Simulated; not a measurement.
The system is Cr.

```
CELL_PARAMETERS angstrom
1.14705 -2.46703 0.00000
1.14705 2.46703 0.00000
0.00000 0.00000 4.06431
ATOMIC_POSITIONS crystal
Cr 0.87053 0.12947 0.75000
Cr 0.12947 0.87053 0.25000
```

This isn't the form of Cr at room conditions, which is bcc.

Base run:

| Property | Result |
| --- | --- |
| Program | unnamed code |
| Functional | PBE |
| Potentials or basis | built-in PAW |
| Cutoff | 420 eV (not typed: the program's choice for these potentials) |
| k mesh | 11 × 11 × 6 |
| Occupations | fermi-dirac, width 0.05 eV |
| Spin | collinear spin, ferromagnetic start |
| Starting moments | [4.5, 4.5] μB |
| Fixed moment | 9 μB |

Its results: pressure 127.2 GPa; site moments Cr +3.57 μB; largest force 0.706 eV/Å.

Problem. After a change of settings the same cell gave: pressure 92.7 GPa; site moments Cr +3.06 μB; largest force 0.682 eV/Å. Which change was it?
A. fixed moment from 9 μB to 4.5 μB; moments at the start from [4.5, 4.5] to [2.25, 2.25]
B. fixed moment from 9 μB to 6 μB; moments at the start from [4.5, 4.5] to [3.0, 3.0]
C. fixed moment from 9 μB to 1.5 μB; moments at the start from [4.5, 4.5] to [0.75, 0.75]
D. fixed moment from 9 μB to 7.5 μB; moments at the start from [4.5, 4.5] to [3.75, 3.75]

Solution. D.

Caveats: the pressure on the cell as given is tens of GPa; the total moment is fixed, so each spin has its own Fermi level; the thresholds are loose for stress.

Time and hardware: 7 timed runs behind this (PBE single point; inputs of 2 atoms) needed 4.9 to 7 s of wall time each (median 5.8 s), on 2 threads of Arm Neoverse V1. Launch command: `dft run input.yaml --threads 2 --pin off --max-ram 5632MiB --backend cpu --events-out ev --progress --plain --runs-dir out`. The hosts were shared, and the program was a development build.
